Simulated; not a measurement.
(110) slab cut from the bulk of ZrRh, Pm-3m (No. 221); the slab's formula is ZrRh:

```yaml
crystal:
  lattice:
    - [3.29376, 0.00000, 0.00000]
    - [0.00000, 4.65808, 0.00000]
    - [0.00000, 0.00000, 24.31616]
  atoms:
    - { symbol: Zr, position: [0.50000, 0.00000, 0.30844] }
    - { symbol: Rh, position: [0.00000, 0.50000, 0.30844] }
    - { symbol: Zr, position: [0.50000, 0.50000, 0.40422] }
    - { symbol: Rh, position: [0.00000, 0.00000, 0.40422] }
    - { symbol: Zr, position: [0.50000, 0.00000, 0.50000] }
    - { symbol: Rh, position: [0.00000, 0.50000, 0.50000] }
    - { symbol: Zr, position: [0.50000, 0.50000, 0.59578] }
    - { symbol: Rh, position: [0.00000, 0.00000, 0.59578] }
    - { symbol: Zr, position: [0.50000, 0.00000, 0.69156] }
    - { symbol: Rh, position: [0.00000, 0.50000, 0.69156] }
```

Computed with an electronic-structure code, DFT PBE, scalar-relativistic, plane waves, PAW. Plane waves to 420 eV, a k mesh through Γ of 11×8×1 on the computed 10-atom cell and Gaussian smearing (0.10 eV); no spin polarisation. The cell repeats along c with a dipole correction in the vacuum.

**Question.** What forces act on the atoms?

**Answer.**
```tsv
atom	Fx (eV/Å)	Fy (eV/Å)	Fz (eV/Å)
Zr1	0.000	0.000	-0.273
Rh2	0.000	0.000	1.220
Zr3	0.000	0.000	-0.640
Rh4	0.000	0.000	-0.285
Zr5	0.000	0.000	0.000
Rh6	0.000	0.000	0.000
Zr7	0.000	0.000	0.640
Rh8	0.000	0.000	0.285
Zr9	0.000	0.000	0.273
Rh10	0.000	0.000	-1.220
```

Wall times: PBE cell relaxation (2 atoms), 12 s on one thread of Intel Xeon Platinum 8488C (Sapphire Rapids); PBE single point (10 atoms), 42 s on one thread (processor not recorded). The times give a sense of scale, and aren't a controlled comparison. Some hosts were shared, and the program was a development build.
